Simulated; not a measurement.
# CrSBr: equation of state with r2SCAN

Crystal: CrSBr.

```
CELL_PARAMETERS angstrom
3.54046 0.00000 0.00000
0.00000 4.75547 0.00000
0.00000 0.00000 8.39404
ATOMIC_POSITIONS crystal
Br 0.50000 0.50000 0.33404
Br 0.00000 0.00000 0.66596
Cr 0.00000 0.50000 0.12126
Cr 0.50000 0.00000 0.87874
S 0.00000 0.00000 0.07050
S 0.50000 0.50000 0.92950
```

The cell is a database's computed one.

| Property | Result |
| --- | --- |
| Program | unnamed code |
| Task | equation of state |
| Functional | r2SCAN |
| Potentials or basis | built-in PAW |
| Cutoff | 500 eV |
| Density cutoff | 2000 eV |
| k mesh | 8 × 6 × 3 |
| Occupations | fermi-dirac, width 0.05 eV |
| Spin | collinear spin, ferromagnetic start |
| Starting moments | [0.0, 0.0, 3.0, 3.0, 0.0, 0.0] μB |

* Equilibrium volume: 23.54 Å³/atom
* Bulk modulus at fixed shape and positions: 69 GPa
* Pressure derivative of the bulk modulus: 4.4

Energy against volume, from the lowest point:
```csv
volume (Å³/atom),energy (meV/atom)
22.141,20.08
22.612,8.51
23.083,1.99
23.554,0.00
24.026,2.07
24.497,7.79
24.968,16.77
```

All runs of the series together: 8.3 min on 2 threads of Arm Neoverse V1, on a shared host.

Caveat: the magnetic or orbital state may not be the lowest; the cell was scaled at fixed shape and fractional positions, which overstates the stiffness of a crystal with free parameters, most of all of layers and chains; the PAW data sets were made with another functional, which shifts forces and pressure a little.
